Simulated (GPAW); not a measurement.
The system is Bi.

```xyz
1
Lattice="-1.9814 1.9814 1.9814 1.9814 -1.9814 1.9814 1.9814 1.9814 -1.9814" Properties=species:S:1:pos:R:3 pbc="T T T"
Bi    0.0000    0.0000    0.0000
```

This isn't the form of Bi at room conditions, which is rhombohedral.

```yaml
Program: GPAW 26.7.0
Task: relaxation of cell and atoms
Functional: BLYP
Potentials_or_basis: PAW data sets generated in the run's folder for this functional
Cutoff: 600 eV
Basis: pw
k_mesh: 9 × 9 × 9
Occupations: fermi-dirac, width 0.05 eV
Spin: no spin polarisation
```

At the start: pressure 4.9 GPa; volume 31.12 Å³/atom.

Task: Where does the relaxation end?

Result: Over 4 steps the energy falls by 41.6 meV/atom and the volume is 34.12 Å³/atom (+9.6 %); space group Im-3m (No. 229, to 0.05 Å).

Step by step:
```tsv
step	energy change (eV)	largest force (eV/Å)	pressure (GPa)	volume (Å³)
1	0.0000	0.0000	4.85	31.12
2	-0.0291	0.0000	2.46	32.40
3	-0.0414	0.0000	0.30	33.90
4	-0.0416	0.0000	0.02	34.12
```

Final structure:
```cif
data_structure
_symmetry_space_group_name_H-M 'P 1'
_symmetry_Int_Tables_number 1
_cell_length_a 3.5389
_cell_length_b 3.5389
_cell_length_c 3.5389
_cell_angle_alpha 109.471
_cell_angle_beta 109.471
_cell_angle_gamma 109.471
_cell_volume 34.12
loop_
_atom_site_label
_atom_site_type_symbol
_atom_site_fract_x
_atom_site_fract_y
_atom_site_fract_z
_atom_site_occupancy
Bi1 Bi 0.00000 0.00000 0.00000 1
```

Caveat: the real-space grid changes only in steps as the cell moves.

Timing: the BLYP cell relaxation behind this needed 33 s of wall time on one thread of Arm Neoverse V1. The host was shared with other jobs, which can slow a run.
